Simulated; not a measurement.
## MgO2: moving Mg off its site

MgO2, R-3m, a = 3.157 Å, c = 10.386 Å. The structure is a Materials Project entry; whether it is the stable form wasn't checked. The program: r2SCAN, PAW, 500 eV, Γ-centred 6×6×6 mesh on 12 atoms, Gaussian smearing 0.05 eV; no spin polarisation.

```
Mg O
1.0
    -3.15696   -1.82267    3.46195
     3.15696   -1.82267    3.46195
     0.00000    3.64534    3.46195
Mg O
4 8
Direct
  0.00000 0.00000 0.00000
  0.50000 0.50000 0.00000
  0.50000 0.00000 0.50000
  0.00000 0.50000 0.50000
  0.42912 0.42912 0.42912
  0.92912 0.92912 0.42912
  0.92912 0.42912 0.92912
  0.42912 0.92912 0.92912
  0.57088 0.57088 0.57088
  0.07088 0.07088 0.57088
  0.07088 0.57088 0.07088
  0.57088 0.07088 0.07088
```

Atom 1 (Mg) moves by x along the unit vector (1.000, 0.000, 0.000), with its periodic images; all else is held. y is the free energy of the cell over the start, F the force along the path summed over the moved atoms. Symmetry makes y even in x.

```tsv
x (Å)	y (meV)	F (eV/Å)
-0.600	2615.9	10.07
-0.200	245.2	2.52
0.000	0.0	0.00
0.100	60.1	-1.21
0.300	569.2	-4.00
0.400	?	?
0.500	1726.5	-7.76
```

Problem. Fit y = c2 x² + c4 x⁴ to the energies of the other rows, give the force constant, and predict energy and force of the missing row.

Solution. Least squares on the rows shown. y = 6041.4 x² + 3412.3 x⁴. The force constant is 2 c2 = 12.1 eV/Å² (for all images moving together, not for a lone atom). The force −dy/dx at the missing row is -5.71 eV/Å (computed -5.74). At x = 0.400 the fit asked for gives 1054.0 meV. The run gave 1053.9 meV, so the fit is 0.1 meV too high, within the rms miss on the fitted rows (1.9 meV).

Cost: 7 runs of about 2.8 core-minutes in all, on AMD EPYC 9R45 (Zen 5) (shared hosts).

The energy rises at every displacement sampled and the force always points back to the site, so Mg sits in a single well along this line, with no sign of an off-centre minimum. The coordinates show O–O pairs at peroxide bond length, aligned along c, so the compound is best read as Mg²⁺ and O₂²⁻. A small closed-shell cation without a lone pair has little to gain electronically from moving off-centre. The path leads between two oxygen neighbours towards an adjacent Mg, and the overlap repulsion from the shortened Mg–O contacts probably dominates the restoring force, with Mg–Mg repulsion adding to it. The positive quartic term fits this picture, since such repulsion grows faster than linearly as ions approach. It remains a modest correction to the harmonic part even at -0.600 Å, where the energy reaches 2615.9 meV. Because the energy is still climbing there, the scan passes no saddle point and gives no barrier for Mg migration.
